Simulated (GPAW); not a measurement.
Runs of GPAW 26.7.0 on CrSBr. It takes space group Pmmn (No. 59, orthorhombic). The conventional cell has a = 3.540 Å, b = 4.755 Å, c = 8.394 Å, α = 90.00°, β = 90.00°, γ = 90.00°. Br (site symmetry mm2) has 2 Cr at 2.51 Å as nearest neighbours. Around Cr (site symmetry mm2) lie 4 S at 2.39 to 2.42 Å and 2 Br at 2.51 Å. S (site symmetry mm2) has 4 Cr at 2.39 to 2.42 Å as nearest neighbours. The cell is a database's computed one.

```csv
task,level,potentials or basis,k mesh,cutoff (eV),smearing,maxiter,convergence,response ecut,response k mesh,response bands,gap on the mesh (eV),pressure (GPa),moment (μB),largest force (eV/Å)
single point,LDA,"the program's PAW data sets (release 1.2.1) made for this functional, pw",6 × 5 × 3,450,fermi-dirac 0.05 eV,120,default,-,-,-,0.13,(b),6.00,0.49
dielectric tensor,LDA,"the program's PAW data sets (release 1.2.1) made for this functional, pw",6 × 5 × 3,450,fermi-dirac 0.001 eV,150,-,80 eV,7 × 5 × 3,67,0.13,-,6.00,-
band structure,r2SCAN,"GPAW PAW data sets (gpaw-data 1.2.1), pw",5 × 4 × 2,600,fermi-dirac 0.05 eV,150,-,-,-,-,(a),0.1,6.00,0.03
band structure,LDA,"the program's PAW data sets (release 1.2.1) made for this functional, pw",5 × 4 × 2,600,fermi-dirac 0.05 eV,150,-,-,-,-,0.08,-5.3,6.00,0.49
```

Alike in all rows: spin collinear, ferromagnetic start; cell as given.

**Question.** Fill in the values left out.

**Answer.** (a) 0.96; (b) -5.4.

Caveats: only a ferromagnetic start was run, and an antiferromagnetic order may lie lower in energy; an odd mesh through Γ misses points on the zone boundary, where band edges often lie (some runs); the cutoff is short for stress and forces, so pressures can be off by a GPa or more (some runs); the dielectric constant isn't converged in the k mesh (some runs); the long-wavelength limit can be off by several per cent where d states take part (some runs); the gap is small at this level, which inflates the dielectric constant (some runs); the PAW data sets were made with another functional, which shifts forces and pressure a little (some runs).

A k mesh can miss the band edges, and the runs leave out spin-orbit coupling on Br.

Not every run made on this cell is shown here.

Run times: 4 timed runs behind this (inputs of 6 atoms) took 2.4 to 17 min of wall time each, on 1 to 4 threads or MPI ranks of Arm Neoverse V1 or Arm Neoverse V2. Of these: LDA single point, 2.4 min on one thread; r2SCAN band structure, 8.3 min on 4 MPI ranks; LDA band structure, 15 min on one thread. Each time covers all that its run computed. The hosts were shared with other jobs.
